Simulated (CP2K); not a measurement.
Crystal: SiO2.

```
Si O
1.0
     5.06052    0.00000    0.00000
    -2.53026    4.38254    0.00000
     0.00000    0.00000    5.54135
Si O
3 6
Direct
  0.50000 0.00000 0.00000
  0.50000 0.50000 0.66667
  0.00000 0.50000 0.33333
  0.20861 0.79139 0.16667
  0.20861 0.41721 0.50000
  0.41721 0.20861 0.83333
  0.79139 0.20861 0.16667
  0.79139 0.58279 0.50000
  0.58279 0.79139 0.83333
```

The cell comes from a database or a generator and needn't be the stable form of this composition.

Base run:

- Program: CP2K 2026.2
- Functional: PBE
- Potentials or basis: all electrons (GAPW); pob-DZVP-rev2 basis
- Density cutoff: 6803 eV
- k mesh: 5 × 5 × 4
- Occupations: fermi-dirac, width 0.05 eV
- Spin: no spin polarisation

Its results: band gap on the k mesh 6.81 eV, indirect (least direct gap 6.98 eV); pressure 10.8 GPa; largest force 0.664 eV/Å.

Question: The run is repeated on the same cell with these changes: potentials or basis from all electrons (GAPW); pob-DZVP-rev2 basis to all electrons (GAPW); pob-TZVP-rev2 basis; basis sets from Si pob-DZVP-rev2, O pob-DZVP-rev2 to Si pob-TZVP-rev2, O pob-TZVP-rev2. What comes out?

Answer: Band gap on the k mesh 6.21 eV, indirect (least direct gap 6.39 eV); pressure 11.7 GPa; largest force 0.683 eV/Å.

Caveats: the basis of atomic orbitals isn't converged, which shifts pressures, moduli and gaps.

Of two timed runs behind this (PBE band structure; inputs of 9 atoms), the shorter needed 23 s of wall time and the longer 68 s, on 2 MPI ranks of Arm Neoverse V2. Launch command: `OMP_NUM_THREADS=1 mpirun -n 2 cp2k.psmp -i sio2_bands.inp -o sio2_bands.out`. The hosts were shared with other jobs, which can slow a run.
